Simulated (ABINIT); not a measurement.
# CuO (Tenorite) (C2/c) in ABINIT: notebook, part 2 of 2

ABINIT 10.8.3 (patched build). Earlier steps stand in the parts before.

## (3) Optical spectrum, PBE

run.abi reads:

```
ndtset 3

pp_dirpath "./"
pseudos "Cu.upf, O.upf"

acell 5.4811209356 5.4811209356 9.692027348
rprim
     0.8073996500    -0.5900049196     0.0000000000
     0.8073996500     0.5900049196     0.0000000000
    -0.1657361228     0.0000000000     0.9861701362
ntypat 2
znucl 29 8
natom 4
typat 1 1 2 2
chkprim 0
chksymtnons 0
tolsym 1.0e-6
xred
            1/2            0.0            1/2
            0.0            1/2            0.0
   0.4184000000   0.5816000000            3/4
   0.5816000000   0.4184000000            1/4

ecut 1251.723767 eV

ngkpt 12 12 6
nshiftk 1
shiftk 0.0 0.0 0.0
istwfk *1

ixc 11

occopt 3
tsmear 0.05 eV

nstep 80

iomode 3
prteig 0
prtebands 0

nband1 30
tolvrs1 1.0e-12
prtden1 1
prtwf1 0
kptopt1 1

iscf2 -3
getden2 1
nband2 35
nbdbuf2 4
tolwfr2 1.0e-12
nstep2 120
prtden2 0
kptopt2 1

optdriver3 8
wfk_task3 "wfk_optics_fullbz"
getwfk3 2
nband3 31
kptopt3 1
prtevk3 1
inclvkb3 2
```

optic.abi reads:

```
&FILES
 ddkfile_1 = 'runo_DS3_1_EVK.nc',
 ddkfile_2 = 'runo_DS3_2_EVK.nc',
 ddkfile_3 = 'runo_DS3_3_EVK.nc',
 wfkfile = 'runo_DS3_WFK.nc'
/
&PARAMETERS
 broadening = 0.005512,
 domega = 0.002,
 maxomega = 0.8,
 scissor = 0.000000,
 tolerance = 0.002
/
&COMPUTATIONS
 num_lin_comp = 3,
 lin_comp = 11,22,33,
 num_nonlin_comp = 0
/
```

Potentials or basis: PseudoDojo NC SR PBE v0.4.1 standard.

Command:

```console
mpirun --bind-to none -np 4 abinit run.abi > log 2>&1
optic optic.abi > optic.log 2>&1
```

run.abo:

```text
.Version 10.8.3 of ABINIT
 DATASET    1 : space group C2/c (# 15); Bravais mC (1-face-center monocl.)
================================================================================
 Values of the parameters that define the memory need for DATASET  1.
     intxc =       0    ionmov =       0      iscf =       7    lmnmax =       6
     lnmax =       6     mgfft =      60  mpssoang =       3    mqgrid =    3001
     natom =       4  nloc_mem =       1    nspden =       1   nspinor =       1
    nsppol =       1      nsym =       4    n1xccc =    2501    ntypat =       2
    occopt =       3   xclevel =       2
       mpw =        4107          nfft =       77760          nkpt =         242
================================================================================
================================================================================
[... 13 lines left out ...]
 DATASET    3 : space group C2/c (# 15); Bravais mC (1-face-center monocl.)
================================================================================
 Values of the parameters that define the memory need for DATASET  3.
     intxc =       0    ionmov =       0      iscf =       7    lmnmax =       6
     lnmax =       6     mgfft =      60  mpssoang =       3    mqgrid =    3001
     natom =       4  nloc_mem =       1    nspden =       1   nspinor =       1
    nsppol =       1      nsym =       4    n1xccc =    2501    ntypat =       2
    occopt =       3   xclevel =       2
       mpw =        4107          nfft =       77760          nkpt =         242
================================================================================
================================================================================

--------------------------------------------------------------------------------
------------- Echo of variables that govern the present computation ------------
--------------------------------------------------------------------------------
 -outvars: echo values of preprocessed input variables --------
            acell      5.4811209356E+00  5.4811209356E+00  9.6920273480E+00 Bohr
              amu      6.35460000E+01  1.59994000E+01
          chkprim           0
      chksymtnons           0
             ecut      4.60000000E+01 Hartree
           getden1          0
           getden2          1
           getden3          0
           getwfk1          0
           getwfk2          0
[... 413 lines left out ...]
== DATASET  3 ==================================================================

--- !DatasetInfo
iteration_state: {dtset: 3, }
dimensions: {natom: 4, nkpt: 242, mband: 31, nsppol: 1, nspinor: 1, nspden: 1, mpw: 4107, }
cutoff_energies: {ecut:  46.0, pawecutdg:  -1.0, }
electrons: {nelect:   5.00000000E+01, charge:   0.00000000E+00, occopt:   3.00000000E+00, tsmear:   1.83746611E-03, }
meta: {optdriver: 8, wfk_task: 7, }
...

 mkfilename : getwfk/=0, take file _WFK from output of DATASET   2.

 Exchange-correlation functional for the present dataset will be:
  GGA: Perdew-Burke-Ernzerhof functional - ixc=11
  J.P.Perdew, K.Burke, M.Ernzerhof, PRL 77, 3865 (1996)

--------------------------------------------------------------------------------

 Computation of velocity matrix elements (DDK)

 Parameters extracted from the Abinit header:
    ecut:     46.0
    nkpt:    864
    mband:   35
    nsppol:  1
    nspinor: 1
    useylm:  0
    inclvkb: 2
    bmin: 1, bmax: 35
    Computing diagonal and off-diagonal matrix elements
    Between band index bmin: 1, bmax: 35

== END DATASET(S) ==============================================================
================================================================================

 -outvars: echo values of variables after computation  --------
            acell      5.4811209356E+00  5.4811209356E+00  9.6920273480E+00 Bohr
           etotal1    -4.1221362524E+02
           etotal2    -4.1221362524E+02
           etotal3     0.0000000000E+00
            fcart1    -0.0000000000E+00 -0.0000000000E+00  4.1267186799E-32
                      -0.0000000000E+00 -0.0000000000E+00  4.1267186799E-32
                      -1.2497688147E-19 -5.3896284988E-03 -1.3105656481E-20
                       1.2497688147E-19  5.3896284988E-03  1.3105656481E-20
            fcart3     0.0000000000E+00  0.0000000000E+00  0.0000000000E+00
                       0.0000000000E+00  0.0000000000E+00  0.0000000000E+00
                       0.0000000000E+00  0.0000000000E+00  0.0000000000E+00
                       0.0000000000E+00  0.0000000000E+00  0.0000000000E+00
            rprim      8.0739965000E-01 -5.9000491960E-01  0.0000000000E+00
                       8.0739965000E-01  5.9000491960E-01  0.0000000000E+00
                      -1.6573612280E-01  0.0000000000E+00  9.8617013620E-01
           strten1    -1.7470454711E-04 -2.3355697798E-04 -1.5679139875E-04
                       0.0000000000E+00  3.4943029255E-05  0.0000000000E+00
           strten3     0.0000000000E+00  0.0000000000E+00  0.0000000000E+00
                       0.0000000000E+00  0.0000000000E+00  0.0000000000E+00
           xangst      7.4591128620E-01 -8.5564999938E-01  2.5289346956E+00
                       1.1709249992E+00  8.5564999938E-01  0.0000000000E+00
                       1.7043294289E+00  2.7928415980E-01  3.7934020433E+00
                       2.1293431419E+00 -2.7928415980E-01  1.2644673478E+00
             xred      5.0000000000E-01 -4.2850679544E-17  5.0000000000E-01
                      -3.8846105118E-17  5.0000000000E-01  0.0000000000E+00
                       4.1840000000E-01  5.8160000000E-01  7.5000000000E-01
                       5.8160000000E-01  4.1840000000E-01  2.5000000000E-01
 Calculation completed.
```

optic_0001_0001-linopt.out:

```text
#calculated the component:  1  1  of dielectric function
 #broadening:    0.000000E+00    5.512000E-03
 #scissors shift:    0.000000E+00
 #energy window:    1.328830E+02eV    4.883362E+00Ha
 # Energy(eV)         Im(eps(w))
    2.721139E-01    4.929443E+01
    8.163416E-01    1.607604E+01
    1.360569E+00    6.509436E+00
    1.904797E+00    7.340262E+00
    2.449025E+00    4.434157E+00
    2.993252E+00    2.213964E+00
[... 32 lines left out ...]
    2.095277E+01    6.707886E-01
    2.149700E+01    5.173755E-01
[... 169 lines left out ...]
    1.904797E+00    3.184002E-01
    2.449025E+00    2.748613E-01
    2.993252E+00    1.310751E-01
[... 32 lines left out ...]
    2.095277E+01    3.041991E-01
    2.149700E+01    3.233369E-01
 # Energy(eV)         absorption coeff (in 10^6 m-1) = omega Im(eps) / c n(eps)
    1.632683E-01    3.643059E+00
    7.074960E-01    2.432225E+01
    1.251724E+00    2.130395E+01
    1.795951E+00    2.796730E+01
    2.340179E+00    3.694355E+01
    2.884407E+00    2.930729E+01
[... 32 lines left out ...]
    2.084392E+01    1.541774E+02
    2.138815E+01    1.428538E+02
```

Results:

```yaml
Free_energy: -11216.9042 eV
Pressure: 5.5 GPa
Largest_force: 0.277 eV/Å
Band_gap_on_the_k_mesh: none (metal or under the smearing width)
```

Forces in eV/Å, atoms in the order of the input:
```
Cu   0.000  0.000  0.000
Cu   0.000  0.000  0.000
O    0.000 -0.277  0.000
O    0.000  0.277  0.000
```

Dielectric function (mean over the directions given):
```csv
energy (eV),real part,imaginary part
0.33,19.44,29.84
1.31,6.02,6.65
2.29,0.93,6.85
3.37,1.69,2.05
4.35,4.20,3.45
5.44,2.98,4.08
6.42,1.69,4.88
7.51,0.47,3.00
8.49,0.62,2.01
9.58,1.61,1.82
10.56,1.82,2.66
11.65,0.69,2.82
12.63,0.51,2.02
13.71,0.52,1.98
14.69,0.37,2.06
15.78,0.07,1.80
16.76,0.01,1.55
17.85,-0.05,1.39
18.83,-0.15,1.34
19.92,-0.40,1.00
```

Caveat: the intraband (Drude) term is left out; spectra need much finer meshes, so this one isn't converged; independent-particle spectra lack excitons; the run has no spin polarisation; semilocal functionals often make such compounds metallic where correlation or magnetic order opens a gap, which also shifts bond lengths. With open d or f shells a metallic result of PBE can be an artefact of self-interaction; +U or a hybrid may open a gap.
